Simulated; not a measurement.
Run record: elastic constants by finite strains of TlBr (Fm-3m)

Level of theory: PBEsol, all-electron LAPW, scalar-relativistic.

The cell comes from a PAW relaxation under the same functional.

The structure is one entry of a database and needn't be the stable phase.

Launched as:

```sh
dft run input.yaml --threads 1 --pin off --max-ram 2560MiB --backend cpu --events-out ev --progress --plain --runs-dir out
```

Input file:

```yaml
crystal:
  lattice:
    - [0.0, 3.27994226196, 3.27994226196]
    - [3.27994226196, 0.0, 3.27994226196]
    - [3.27994226196, 3.27994226196, 0.0]
  atoms:
    - { symbol: Tl, position: [0.0, 0.0, 0.0] }
    - { symbol: Br, position: [0.5, 0.5, 0.5] }
kpoints:
  mp_grid: { grid: [6, 6, 6] }
scf:
  occupations: { method: fixed }
hamiltonian:
  xc: pbesol
  pseudopotentials: { kind: all_electron, lapw: { basis_error: 0.0005 } }
elastic:
  mode: relaxed_ion
  stencil: two_point
  amplitude: 0.005
```

Output (shortened where marked):

```
Warning: RAYON_NUM_THREADS=1 ignored (pool sized by the plan → 1); use --threads N
LAPW: plane waves up to 6.897 Å⁻¹, error target 5.0e-4 eV per atom; small_component_spin mean_spin; Br in spheres of 1.481 Å, 25 of its electrons in bands, Dirac shells []; Tl in spheres of 1.700 Å, 35 of its electrons in bands, ...
Engine: dft, aarch64-unknown-linux-gnu
Pseudopotentials: kind: all_electron
Pseudopotential: Tl, LAPW, valence charge 35, lapw/all_electron/scalar/gaussian/Tl, Koelling and Harmon's equation, gaussian nucleus
Pseudopotential: Br, LAPW, valence charge 25, lapw/all_electron/scalar/gaussian/Br, Koelling and Harmon's equation, gaussian nucleus
Functional definition: PBEsol
  exchange = pbesol_x
  correlation = pbesol_c
davidson cushion auto → on  (no smearing: the cushion is to keep the highest requested band from converging to the state above it; pin scf.eigensolver.cushion to override)
Crystal: 2 atoms, lattice volume = 70.571 Å³
Basis set: ecut = 181.22941021598194 eV, 387 PW (Γ), exchange–correlation at level 2
Bands: 36, of which v1, the nominal top of the filled ones, is band 30 counted from 1 (29 counted from 0)
Symmetry: 48 space group operations
Space group: Fm-3m (ITA 225), of the structure as read, at distance tolerance 4.1e-5 Å
k-points: 16 of 216
Non-local potential: Tl, projectors of the file, none
Non-local potential: Br, projectors of the file, none
Initial density: superposition of atomic densities (chi_scale 0.1, normalization cell, long waves kept (reshape's long-wave potential 0.00 eV rms))
Initial wavefunctions: plane waves of lowest kinetic energy (no species holds an atomic orbital)
Functional: x = pbesol(κ = 0.804, μ = 0.12345679012345678), c = pbesol(β = 0.046)
iter 1 solved again at ethr=6.91e-4 eV; its pass at ethr=1.00e-1 eV (dr2=4.14e-1 eV) is discarded
SCF iter   1: F=—  HF=-621507.971819 eV  |F-HF|=—  |Δ(HF+E_count)|=         —  Δρ=1.45e-2  dr2=4.14e-1  ethr=6.91e-4  ⟨swp⟩=2.2  Hψ=3497  notcnv=0
[... 84 lines left out ...]
--- Forces (eV/Å), atoms counted from 1 ---
  atom   1  Tl    -0.00000000     0.00000000    -0.00000000
  atom   2  Br     0.00000000    -0.00000000    -0.00000000
  max |Σ_I F_I| component: 7.25e-30 eV/Å
--- Stress (GPa, compression-positive) ---
        0.003482       0.000000       0.000000
        0.000000       0.003482       0.000000
        0.000000       0.000000       0.003482
  P = ⅓ Tr σ = 0.0035 GPa (0.035 kbar)
--- Elastic constants: 2 strain directions × 2 members + reference (group order 48) ---
  dense FFT box of the reference and of every strained cell: 24×24×24
  strains applied: 11, 23; error gains: componentwise 1.00 (the most a stress slope's error grows in a printed constant), spectral 1.73 (1 for all six strains in a standard setting)
  C = ∂σ_k/∂η_j (tension-positive GPa; Voigt order 11 22 33 23 13 12):
        48.559      7.216      7.216     -0.000     -0.000     -0.000
         7.216     48.559      7.216     -0.000     -0.000     -0.000
         7.216      7.216     48.559     -0.000     -0.000     -0.000
         0.000     -0.000     -0.000      3.064      0.000      0.000
         0.000     -0.000      0.000     -0.000      3.064      0.000
         0.000     -0.000      0.000     -0.000     -0.000      3.064
  reference stress σ⁰ (GPa):     -0.003     -0.003     -0.003     -0.000     -0.000      0.000
  no Pulay correction (none for the plane-wave cutoff is built on LAPW): the batch's stresses and constants are at fixed plane waves
  C* (energy form; C + prestress term) asymmetry max|C*_kj − C*_jk| = 1.776e-15 GPa — a small one proves nothing (zero by symmetry where the batch's group is 432, −43m or m−3m); a large one is finite-difference/SCF noise where ...
  moduli (Voigt/Reuss/Hill, GPa): K = 21.00/21.00/21.00   G = 10.11/4.65/7.38   E = 19.81   ν = 0.343
  mechanically stable: yes (min eigenvalue of sym C = 3.06 GPa)
  where every solve meets its electron count the energy-path curvature estimates C_jj along a normal strain and C_jj − ¼(σ⁰_aa + σ⁰_bb) along a shear (ab), closely only under elastic.basis: deformed
  strain η (Voigt 11):  stress-route row diagonal C_11 = 48.56 GPa, energy-path curvature d²(F+E_count)/dδ²/Ω₀ = 48.54 GPa
         δ    σ_11 (GPa)             F (eV)   n_scf  n_hpsi   n_pw
    -5.000e-3      -0.2556     -621507.7960834       8   35975    397   relax 0 steps, max|allowed force component| 9.37e-31 eV/Å
     5.000e-3       0.2300     -621507.7961123       8   36003    397   relax 0 steps, max|allowed force component| 8.38e-31 eV/Å
  strain η (Voigt 23):  stress-route row diagonal C_44 = 3.06 GPa, energy-path curvature d²(F+E_count)/dδ²/Ω₀ = 3.07 GPa
         δ    σ_23 (GPa)             F (eV)   n_scf  n_hpsi   n_pw
    -5.000e-3      -0.0153     -621507.7963482       7   51110    397   relax 0 steps, max|allowed force component| 1.70e-30 eV/Å
     5.000e-3       0.0153     -621507.7963482       7   51229    397   relax 0 steps, max|allowed force component| 3.16e-30 eV/Å
```

Self-consistency was reached.

Elastic constants:

Elastic constants of a crystal by Kohn-Sham DFT: slopes of the stress over finite engineering strains of the given cell, Voigt indices, Cartesian axes as in the input.

* Pressure at rest: 0.003 GPa
* Least elastic eigenvalue: 3.06 GPa
* Elastically stable: yes

```csv
index,elastic (GPa)
11,48.56
12,7.22
44,3.06
```

**Elastic moduli**

Hill averages of a grain aggregate, Debye temperature from the mean sound speed over directions.

* Bulk modulus: 21 GPa
* Shear modulus: 7.377 GPa
* Young modulus: 19.81 GPa
* Poisson ratio: 0.3428
* Bulk over shear modulus: 2.846
* Elastic anisotropy index: 5.875
* Least young modulus: 8.765 GPa
* Largest young modulus: 46.69 GPa
* Longitudinal sound speed: 2147 m/s
* Transverse sound speed: 1050 m/s
* Elastic debye temperature: 96.23 K
* Linear compressibility (x, y, z): 15.88, 15.88, 15.88 1/TPa
* Zener ratio: 0.1482
* Cauchy pressure: 4.15 GPa

Strained cells:

Stress of each strained cell less that at rest, tension positive.

```tsv
strain component	strain	stress xx (GPa)	stress yy (GPa)	stress zz (GPa)	stress yz (GPa)	stress xz (GPa)	stress xy (GPa)	relaxation steps
xx	-0.005	-0.2521	-0.0364	-0.0364	0	0	0	0
xx	0.005	0.2335	0.0358	0.0358	0	0	0	0
yz	-0.005	0.0002	0.0001	0.0001	-0.0153	0	0	0
yz	0.005	0.0002	0.0001	0.0001	0.0153	0	0	0
```

Known limits: no spin-orbit coupling on heavy atoms.

It took 46 s on 1 thread of Arm Neoverse V2, on a shared host, peak memory 0.4 GiB.
